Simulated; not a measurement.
## Property card for NiSb2

Theory: DFT PBE, scalar-relativistic, plane waves, PAW.

Cutoff 420 eV; k points 8×6×10 on the computed 6-atom cell (Γ-centred); Gaussian smearing, width 0.10 eV; no spin polarisation.

The structure is relaxed at this level of theory with its symmetry kept. Whether it is the stable form of this composition wasn't checked.

```
CELL_PARAMETERS angstrom
5.24086 0.00000 0.00000
0.00000 6.36828 0.00000
0.00000 0.00000 3.88966
ATOMIC_POSITIONS crystal
Ni 0.00000 0.00000 0.00000
Ni 0.50000 0.50000 0.50000
Sb 0.21989 0.35884 0.00000
Sb 0.78011 0.64116 0.00000
Sb 0.71989 0.14116 0.50000
Sb 0.28011 0.85884 0.50000
```

```
Space group                                                       : Pnnm (No. 58)
Volume per atom                                                   : 21.64 Å³
Formation energy from the elements' standard states (uncorrected) : -0.195 eV/atom
Kohn–Sham band gap                                                : none (metal)
Density of states at the Fermi level                              : 2.91 states/eV per cell
Löwdin character within 0.5 eV of the Fermi level                 : Sb 5p 55 %, Ni 3d 30 %, Sb 5s 9 %
Bader charges (e)                                                 : Ni (2 in the cell) -0.32, Sb (4 in the cell) 0.16
```

Spin-orbit coupling is left out, which matters for the bands of heavy elements. Spin polarisation was left out, and a magnetic state may lie lower.

A ferromagnetic start lost its moments in a first run, so spin was left out; other magnetic orders weren't tried.

Time and hardware: 3 timed runs behind this took 17 s to 3.7 min of wall time each, on one thread (processor not recorded). Of these: PBE single point, 3.7 min. The program was a development build.
